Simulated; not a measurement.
The system is MnSe.

```
CELL_PARAMETERS angstrom
0.00000 2.73429 2.73429
2.73429 0.00000 2.73429
2.73429 2.73429 0.00000
ATOMIC_POSITIONS crystal
Se 0.50000 0.50000 0.50000
Mn 0.00000 0.00000 0.00000
```

The cell is a database's computed one.

- Program: an electronic-structure code
- Task: relaxation of cell and atoms
- Functional: revPBE
- Dispersion: D3(BJ)
- Potentials or basis: built-in PAW
- Cutoff: 420 eV (not typed: the program's choice for these potentials)
- k mesh: 8 × 8 × 8
- Occupations: fermi-dirac, width 0.05 eV
- Spin: collinear spin, ferromagnetic start
- Starting moments: [0.0, 4.0] μB

At the start: volume 20.44 Å³/atom.

Q: Where does the relaxation end?

A: It ends after 4 steps and the volume is 18.13 Å³/atom (-11.3 %); space group Fm-3m (No. 225, to 0.05 Å); moment 4.57 μB per cell.

The path:
| step | energy change (eV) | largest force (eV/Å) | volume (Å³) |
| --- | --- | --- | --- |
| 1 | 0.0000 | 0.0000 | 40.89 |
| 2 | -0.1081 | 0.0000 | 35.71 |
| 3 | -0.1095 | 0.0000 | 36.26 |
| 4 | -0.1079 | 0.0000 | 36.26 |

Final structure:
```cif
data_structure
_symmetry_space_group_name_H-M 'P 1'
_symmetry_Int_Tables_number 1
_cell_length_a 3.7151
_cell_length_b 3.7151
_cell_length_c 3.7151
_cell_angle_alpha 60.000
_cell_angle_beta 60.000
_cell_angle_gamma 60.000
_cell_volume 36.26
loop_
_atom_site_label
_atom_site_type_symbol
_atom_site_fract_x
_atom_site_fract_y
_atom_site_fract_z
_atom_site_occupancy
Se1 Se 0.50000 0.50000 0.50000 1
Mn1 Mn 0.00000 0.00000 0.00000 1
```

Caveat: the plane-wave basis is chosen anew once the cell has moved, so the energies of steps on either side of that aren't comparable; a cell with one magnetic atom can't hold antiferromagnetic order, which such compounds often take; pairwise dispersion overbinds metals, which lowers pressure and volume; the PAW data sets come from PBE, with cores solved anew for the run's functional, which leaves a small shift of forces and pressure.

The revPBE+D3(BJ) cell relaxation behind this (2 atoms in its input) took 13 s on 2 threads of Arm Neoverse N1, with a peak memory of 0.37 GiB. Command: `dft run input.yaml --threads 2 --pin off --max-ram 5632MiB --backend cpu --events-out ev --progress --plain --runs-dir out`. The host was shared, so the time is rough. The program was a development build.
